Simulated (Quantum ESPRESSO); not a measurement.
Runs of Quantum ESPRESSO 7.5 on Ag2Pd3. The cell holds a slab with vacuum, 5 atoms: a = 2.814 Å, b = 2.814 Å, c = 24.358 Å, α = 90.00°, β = 90.00°, γ = 120.00°. 

```csv
potentials or basis,cutoff (eV),gap on the mesh (eV),largest force (eV/Å),work function (eV)
JTH 2.0 PBE,612,none,0.16,(a)
SG15 PBE 1.2,952,none,0.12,5.27
GBRV 1.5 PBE,762,none,0.13,5.27
unnamed-code NC SR PBE,1116,none,0.12,5.27
SSSP 1.3 efficiency PBE,816,none,0.12,5.27
```

Alike in all rows: task work function; level PBE; no spin polarisation; cell as given; k mesh 7 × 7 × 1; smearing fermi-dirac 0.05 eV; the mesh is coarse, so values aren't converged.

**Question.** Fill in the values left out.

**Answer.** (a) 5.26.

Caveats: all runs use coarse meshes.

A k mesh can miss the band edges, and the runs leave out spin-orbit coupling on Ag, Pd.

A gap of «none» marks a metal or a gap under the smearing width.

The runs don't all hold the same shells in valence.

Timing: 5 timed runs behind this took 63 to 87 s of wall time each (median 77 s), on 2 MPI ranks of Arm Neoverse V2. The hosts were shared with other jobs, which can slow a run.
